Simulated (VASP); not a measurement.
# VO2 under changes of volume

One of the cells (12.583 Å³/atom); the others are scaled copies at fixed shape and fractional positions:

```
V O
1.0
     2.52871   -1.54375    0.00000
     2.52871    1.54375    0.00000
    -1.56319    0.00000    4.83504
V O
1 2
Direct
  0.00000 0.00000 0.00000
  0.26167 0.26167 0.79892
  0.73833 0.73833 0.20108
```

The cell comes from a database or a generator and needn't be the stable form of this composition.

* Program: VASP 6.6.1
* Functional: PBE
* Potentials or basis: VASP PAW PBE potentials, release 64 (V_sv, O)
* Cutoff: 520 eV
* k mesh: 10 × 10 × 6
* Occupations: fermi-dirac, width 0.05 eV
* Spin: collinear spin, ferromagnetic start
* Starting moments: [2.0, 0.0, 0.0] μB

```tsv
volume (Å³/atom)	energy over the lowest point (meV/atom)	pressure (GPa)	largest force (eV/Å)
11.596	4.55	4.9	0.704
11.843	0.00	0.6	0.431
12.090	1.63	-3.2	0.331
12.583	?	?	?
12.830	37.44	-12.3	0.905
13.077	57.94	-14.7	1.120
```

Q: What does the run at 12.583 Å³/atom give?

A: Energy over the lowest point 20.91 meV/atom; pressure -9.6 GPa; largest force 0.681 eV/Å.

Worked out: A Birch-Murnaghan fit of order 3 (a polynomial in V^(-2/3)) to the other rows has its minimum at 11.90 Å³/atom with B0 = V·E''(V) = 189 GPa and B' = 4.4 at fixed shape and positions, which overstates the stiffness. It gives 20.89 meV/atom at 12.583 Å³/atom, against the run's 20.91, and -dE/dV = -9.3 GPa, against -9.6.

Energies are extrapolated to zero smearing.

Caveats: forces of over 1 eV/Å show positions far from the minimum, so gaps and moduli don't describe the material at rest (some runs).

Time and hardware: 6 timed runs behind this (PBE equation of state; inputs of 3 atoms) needed 2.7 to 3.5 min of wall time each (median 3.1 min), on one MPI rank of Intel Xeon Platinum 8488C (Sapphire Rapids). Launch command: `mpirun -np 1 vasp_std > vasp.out`. The hosts were shared, so the times are rough.
